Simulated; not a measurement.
# GdSF, one cell by several methods

```yaml
crystal:
  lattice:
    - [3.82970, 0.00000, 0.00000]
    - [0.00000, 3.82970, 0.00000]
    - [0.00000, 0.00000, 6.85290]
  atoms:
    - { symbol: Gd, position: [0.50000, 0.00000, 0.22950] }
    - { symbol: Gd, position: [0.00000, 0.50000, 0.77050] }
    - { symbol: S, position: [0.50000, 0.00000, 0.64500] }
    - { symbol: S, position: [0.00000, 0.50000, 0.35500] }
    - { symbol: F, position: [0.00000, 0.00000, 0.00000] }
    - { symbol: F, position: [0.50000, 0.50000, 0.00000] }
```

Atoms are numbered in the order listed.

The conventional cell has a = 3.830 Å, b = 3.830 Å, c = 6.853 Å, α = 90.00°, β = 90.00°, γ = 90.00°. Around Gd (atom 1) lie 4 F at 2.48 Å and 5 S at 2.84 to 2.85 Å. S (atom 3) has 5 Gd at 2.84 to 2.85 Å and 4 F at 3.10 Å as nearest neighbours. Around F (atom 5) lie 4 Gd at 2.48 Å and 4 F at 2.71 Å.

The cell is COD entry 1525880, as deposited and not checked against the literature; nothing was relaxed.

Where the f shell is localised, expect the real compound to differ from this run without U.

Other magnetic orders may lie lower; this is the state that the run reached.

No spin–orbit coupling, which matters for the heavy atoms here.

Levels of theory: DFT, PBE, PAW with the program's default frozen-core files, scalar-relativistic; DFT, PBE, all-electron PAW with datasets made for the crystal, scalar-relativistic; DFT, PBE, all-electron LAPW, scalar-relativistic.

For PAW: a Γ-centred 7×7×4 k mesh, Fermi–Dirac smearing of 0.05 eV, cutoff 420 eV, spin-polarised from start moments Gd1 7, Gd2 7 μB. The crystal-made all-electron datasets (AE datasets) take a cutoff of 300 eV at this cell. LAPW targets a basis error of 1 meV/atom. The runs share mesh, smearing and spin set-up. Plane-wave (PAW) pressures include the program's estimate of the Pulay term.

Stress and pressure are positive in compression.

Levels count from the top of the valence band.

| quantity | PAW | AE datasets | LAPW |
| --- | --- | --- | --- |
| pressure (GPa) | 2.07 | 2.06 | 2.06 |
| stress xx (GPa) | 1.95 | 1.95 | 1.95 |
| stress zz (GPa) | 2.30 | 2.30 | 2.30 |
| force on Gd1, z (eV/Å) | 0.092 | 0.091 | 0.091 |
| force on S3, z (eV/Å) | -0.039 | -0.038 | -0.038 |
| band gap (eV) | 1.093 | 1.094 | 1.094 |
| moment of the cell (μB) | 14.000 | 14.000 | 14.000 |
| highest filled spin-up level at Γ (eV) | 0.000 | 0.000 | 0.000 |
| lowest empty spin-up level at Γ (eV) | 1.105 | 1.108 | 1.108 |
| highest filled spin-up level at X (eV) | -1.139 | -1.138 | -1.138 |
| lowest empty spin-up level at X (eV) | 3.592 | 3.594 | 3.594 |

PAW's pressure differs from the LAPW value by about 0.01 GPa or less.

Run times: 3 timed runs behind this (inputs of 6 atoms) took 31 s to 1.7 min of wall time each, on 2 threads (processor not recorded). The program was a development build.
